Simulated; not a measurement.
Input and command of a calculation (plane waves; scalar-relativistic PAW potentials unless the input names others):

```yaml
crystal:
  lattice:
    - [0.0, 5.603381592, -5.603381592]
    - [5.603381592, 5.603381592, 0.0]
    - [5.603381592, 0.0, -5.603381592]
  atoms:
    - { symbol: Si, position: [0.4980340602, 0.0003191041, 0.5020171021], spin: 0.2 }
    - { symbol: Ga, position: [0.4967105753, 0.5023951655, 0.4991971812] }
    - { symbol: Ga, position: [0.00074933, -0.0018608383, 0.4994890249] }
    - { symbol: Ga, position: [0.0008567151, 0.5023208769, 0.4994656954] }
    - { symbol: Ga, position: [0.4967519779, -0.0020111908, 0.0035784023] }
    - { symbol: Ga, position: [0.4964988556, 0.5021538967, 0.0034331411] }
    - { symbol: Ga, position: [0.00032403, -0.001888324, 0.0042265595] }
    - { symbol: Ga, position: [-0.0014997736, 0.5001565283, 0.0016131707] }
    - { symbol: As, position: [0.1235741094, 0.1259142849, 0.1263530425] }
    - { symbol: As, position: [0.1233532885, 0.6249331324, 0.1263371316] }
    - { symbol: As, position: [0.6221112751, 0.1238865104, 0.1305923991], spin: 0.2 }
    - { symbol: As, position: [0.6242866302, 0.6248830352, 0.1260988143] }
    - { symbol: As, position: [0.1267447785, 0.1240096883, 0.6259153136], spin: 0.2 }
    - { symbol: As, position: [0.1235332096, 0.6249575435, 0.6273308861] }
    - { symbol: As, position: [0.6223641258, 0.1241643538, 0.6253534089], spin: 0.2 }
    - { symbol: As, position: [0.6224661172, 0.6288742958, 0.625185265], spin: 0.2 }
  host:
    lattice:
      - [0.0, 2.801690796, 2.801690796]
      - [2.801690796, 0.0, 2.801690796]
      - [2.801690796, 2.801690796, 0.0]
    atoms:
      - { symbol: Ga, position: [0.0, 0.0, 0.0] }
      - { symbol: As, position: [0.75, 0.75, 0.75] }
basis:
  ecutwfc: "50 eV"
  xc_grid: 2
kpoints:
  mp_grid: { grid: [3, 3, 3], shift: [0.0, 0.0, 0.0] }
hamiltonian:
  xc: lda
scf:
  occupations: { method: gaussian, width: 0.02 }
  max_iter: 80
output:
  forces: true
  eigenvalues: true
magnetization:
  spin_polarized: true
```

```bash
dft run input.yaml --threads 4 --pin off --max-ram 8192MiB --backend cpu --events-out ev --progress --plain --runs-dir out
```

Abridged log:
```
Basis set: ecut = 50 eV, 283 PW (Γ), exchange–correlation on 40×40×40 points (8 copies of the dense FFT grid, shifted against one another)
Bands: 130, of which v1, the nominal top of the filled ones, is band 108 counted from 1 (107 counted from 0)
Symmetry: 1 space group operations
k-points: 14 of 27 (time reversal used)
SCF iter   1: F=—  HF=-59807.014882 eV  |F-HF|=—  |Δ(HF+E_count)|=         —  Δρ=1.02e0 (↑1.02e0 ↓1.01e0) dr2=1.00e4  dr2_m=1.87e-1  M=0.097 μB ∫|m|=0.129 μB  β_m=0.30  ethr=3.10e-3  ⟨swp⟩=1.0  Hψ=7914  notcnv=0
spin=Collinear: Resta preconditioning applied to the charge; magnetization (m = ρ↑ − ρ↓) channel mixes plain (no charge-response kernel on spin).
SCF iter   2: F=—  HF=-55881.014554 eV  |F-HF|=—  |Δ(HF+E_count)|=    3.93e3  Δρ=7.54e-1 (↑7.54e-1 ↓7.49e-1) dr2=5.19e3  dr2_m=9.36e-2  M=0.124 μB ∫|m|=0.126 μB  β_m=0.30  ethr=3.10e-3  ⟨swp⟩=5.8  Hψ=12633  notcnv=0  defer=416
SCF iter   3: F=—  HF=-51360.036280 eV  |F-HF|=—  |Δ(HF+E_count)|=    4.52e3  Δρ=1.49e-1 (↑1.49e-1 ↓1.47e-1) dr2=6.92e2  dr2_m=1.70e-2  M=0.038 μB ∫|m|=0.039 μB  β_m=0.30  ethr=3.10e-3  ⟨swp⟩=11.1  Hψ=15777  notcnv=0  defer=460
SCF iter   4: F=—  HF=-51140.026977 eV  |F-HF|=—  |Δ(HF+E_count)|=    2.20e2  Δρ=6.27e-2 (↑6.27e-2 ↓6.18e-2) dr2=1.05e2  dr2_m=6.29e-3  M=0.039 μB ∫|m|=0.039 μB  β_m=0.30  ethr=3.10e-3  ⟨swp⟩=11.7  Hψ=13375  notcnv=0  defer=445
SCF iter   5: F=—  HF=-51116.660570 eV  |F-HF|=—  |Δ(HF+E_count)|=    2.34e1  Δρ=5.19e-2 (↑5.19e-2 ↓5.14e-2) dr2=5.93e1  dr2_m=2.97e-3  M=0.027 μB ∫|m|=0.028 μB  β_m=0.30  ethr=3.10e-3  ⟨swp⟩=5.0  Hψ=7307  notcnv=0  defer=443
SCF iter   6: F=—  HF=-51100.198540 eV  |F-HF|=—  |Δ(HF+E_count)|=    1.65e1  Δρ=1.49e-2 (↑1.48e-2 ↓1.49e-2) dr2=1.16e1  dr2_m=1.32e-3  M=0.018 μB ∫|m|=0.018 μB  β_m=0.30  ethr=3.10e-3  ⟨swp⟩=5.2  Hψ=7395  notcnv=0  defer=440
Mixer restart at iter 6: flushing history
spin-set hold released at iteration 6 (site moments contracting): the magnetisation degrees of freedom join the quasi-Newton model from the next iteration; the mixer history was flushed
SCF iter   7: F=—  HF=-51097.387840 eV  |F-HF|=—  |Δ(HF+E_count)|=    2.81e0  Δρ=6.38e-3 (↑6.38e-3 ↓6.32e-3) dr2=4.42e-1  dr2_m=6.48e-4  M=0.021 μB ∫|m|=0.022 μB  β_m=0.33  ethr=3.10e-3  ⟨swp⟩=9.2  Hψ=8271  notcnv=0  defer=415
SCF iter   8: F=—  HF=-51097.292182 eV  |F-HF|=—  |Δ(HF+E_count)|=   9.57e-2  Δρ=4.04e-3 (↑4.04e-3 ↓4.00e-3) dr2=1.61e-1  dr2_m=2.69e-4  M=0.017 μB ∫|m|=0.018 μB  β_m=0.53  ethr=2.06e-4  ⟨swp⟩=5.8  Hψ=4849  notcnv=0  defer=419
   ...
SCF iter  12: F=—  HF=-51097.241249 eV  |F-HF|=—  |Δ(HF+E_count)|=   2.03e-4  Δρ=3.62e-5 (↑3.27e-5 ↓3.62e-5) dr2=4.06e-5  dr2_m=2.62e-7  M=0.006 μB ∫|m|=0.006 μB  β_m=0.43  ethr=4.31e-7  ⟨swp⟩=3.2  Hψ=5070  notcnv=0  defer=417
SCF iter  13: F=—  HF=-51097.278524 eV  |F-HF|=—  |Δ(HF+E_count)|=   3.73e-2  Δρ=1.98e-5 (↑1.82e-5 ↓1.98e-5) dr2=6.54e-6  dr2_m=1.74e-7  M=0.005 μB ∫|m|=0.005 μB  β_m=0.50  ethr=1.89e-8  ⟨swp⟩=4.6  Hψ=7267  notcnv=0  defer=417
SCF iter  14: F=—  HF=-51097.278522 eV  |F-HF|=—  |Δ(HF+E_count)|=   1.77e-6  Δρ=1.10e-5 (↑9.74e-6 ↓1.10e-5) dr2=1.65e-6  dr2_m=1.16e-7  M=0.004 μB ∫|m|=0.004 μB  β_m=0.59  ethr=3.04e-9  ⟨swp⟩=3.1  Hψ=4851  notcnv=0  defer=417
SCF iter  15: F=—  HF=-51097.278522 eV  |F-HF|=—  |Δ(HF+E_count)|=   2.15e-7  Δρ=8.40e-6 (↑7.78e-6 ↓8.40e-6) dr2=2.87e-6  dr2_m=6.82e-8  M=0.003 μB ∫|m|=0.003 μB  β_m=0.46  ethr=7.68e-10  ⟨swp⟩=3.5  Hψ=5852  notcnv=0  defer=417
SCF iter  16: F=—  HF=-51097.278522 eV  |F-HF|=—  |Δ(HF+E_count)|=   5.42e-7  Δρ=3.80e-6 (↑3.64e-6 ↓3.80e-6) dr2=1.54e-8  dr2_m=4.35e-8  M=0.003 μB ∫|m|=0.003 μB  β_m=0.57  ethr=4.65e-11  ⟨swp⟩=19.2  Hψ=20922  notcnv=0
SCF iter  17: F=—  HF=-51097.278522 eV  |F-HF|=—  |Δ(HF+E_count)|=   4.92e-8  Δρ=2.66e-6 (↑2.66e-6 ↓2.57e-6) dr2=1.02e-8  dr2_m=2.13e-8  M=0.002 μB ∫|m|=0.002 μB  β_m=0.75  ethr=7.15e-12  ⟨swp⟩=3.0  Hψ=7004  notcnv=0
SCF iter  18: F=—  HF=-51097.278522 eV  |F-HF|=—  |Δ(HF+E_count)|=   4.42e-8  Δρ=9.09e-7 (↑9.07e-7 ↓9.09e-7) dr2=1.29e-8  dr2_m=2.06e-9  M=0.001 μB ∫|m|=0.001 μB  β_m=0.71  ethr=4.74e-12  ⟨swp⟩=3.0  Hψ=7309  notcnv=0
SCF iter  19: F=-51097.278522 eV  HF=-51097.278522 eV  |F-HF|=2.40e-8  |Δ(HF+E_count)|=   6.62e-9  Δρ=6.28e-7 (↑6.14e-7 ↓6.28e-7) dr2=2.56e-8  dr2_m=1.14e-10  M=0.000 μB ∫|m|=0.000 μB  ethr=4.74e-12  ⟨swp⟩=2.8  Hψ=6931  notcnv=0
SCF 1 converged in 19 iterations: F = -51097.278522 eV  dr2 = 2.56e-8
WARN: the starting moments were not kept: the SCF closed with an absolute magnetisation of 1.3e-4 μB, where they sum to 1 μB in size (5 sites). That is at most 0.1 of that sum. Measured as dr2_m measures the in/out step, that magnetisation stands 3.3e-10 eV from none, at or under the dr2_threshold of 1.0e-7 eV: it is no larger than a step whose dr2_m would equal this threshold. The system may hold no moment; this SCF shows only that its start led to no more than that. To try another start: raise the starting moments (crystal.atoms[].spin, magnetization.per_species, magnetization.initial_magnet ...
SCF converged after 19 iterations
Magnetization: 0.0001 μB (107.5001 up, 107.4999 down)
Absolute magnetization: 0.0001 μB (∫|ρ↑−ρ↓|, with the PAW one-centre terms)
Spin contamination: 0.0000 ħ² per cell (⟨S²⟩ above its minimum at these occupations)
Per-site moments (μB) at R_I (Å): [(-4.10227618e-8, 0.99095963), (5.48417913e-6, 0.99582981), (5.18802023e-6, 0.99593487), (5.28873321e-6, 0.99592197), (5.73826099e-6, 0.99584843), (5.82090170e-6, 0.99595212), (5.53275403e-6, 0.99605207), (1.08485229e-7, 0.99876482), (1.27235804e-6, 0.99593487), (1.28379598e-6, 0.99592197), (1.23297805e-6, 0.99132135), (1.38353209e-6, 0.99582981), (1.37757852e-6, 0.99095963), (1.20065560e-6, 0.99604993), (1.30273747e-6, 0.99155431), (1.29061146e-6, 0.99137681)]
Free energy (F): -51097.278522 eV
Harris-Foulkes:  -51097.278522 eV  (|F-HF|=2.40e-8)
Internal energy: -51097.274519 eV  (E = F + TS)
E sigma→0 (E₀):  -51097.276520 eV
Entropy (-TS):   -0.004003 eV (-0.250 meV/atom)
Fermi energy:    4.078395 eV
--- Forces (eV/Å), atoms counted from 1 ---
  atom   1  Si    -0.05705429     0.03153104     0.00778372
  atom   2  Ga    -0.28429640     0.27548288     4.51338006
  atom   3  Ga    -4.40392469     0.10316325    -0.07687936
  atom   4  Ga     0.03544591     4.50341507     0.08393410
  atom   5  Ga    -0.06115962    -4.47252237    -0.04701142
  atom   6  Ga     4.36773903    -0.09479056     0.07096319
  atom   7  Ga     0.28910326    -0.33346026    -4.51816863
  atom   8  Ga    -0.04547760     0.04997226    -0.02350651
  atom   9  As    -1.00071594    -1.10703261    -1.10883041
  atom  10  As     1.15300053     1.01172800    -1.07358068
  atom  11  As   -13.06051496    12.98277857    13.03259344
  atom  12  As     1.06754354    -1.09586093     1.10780013
  atom  13  As    13.24669881   -13.22103989    13.09625854
  atom  14  As    -1.05983564     1.11008711     1.04398005
  atom  15  As    13.07478701    13.26482384   -13.08974055
  atom  16  As   -13.26174861   -13.00835694   -13.01892783
```

What should be changed?

The fault is a cutoff far too low (basis.ecutwfc: 420 → "50 eV", the first being the value of the sound run). Setting it back cures it. The log, from which this was withheld above, says: «Warning: basis.ecutwfc = 50 eV is below the records' recommended 420 eV, and the density's cutoff is lower with it unless basis.ecutrho_ratio is high enough to keep the records' density cutoff: compare with a run at a higher cutoff» The run converged all the same, with an energy at zero smearing 853.3 eV/atom above the reference's, largest force 22.843 eV/Å, no gap on the mesh, so convergence alone doesn't show that an input is right. A reference run on usual settings, whose relaxation ended at this geometry, converged, and the end of its own relaxation has largest force 0.020 eV/Å, no gap on the mesh.

The run took 17 s on 4 threads of Intel(R) Xeon(R) Processor @ 2.70GHz, on a shared host, peak memory 0.52 GiB.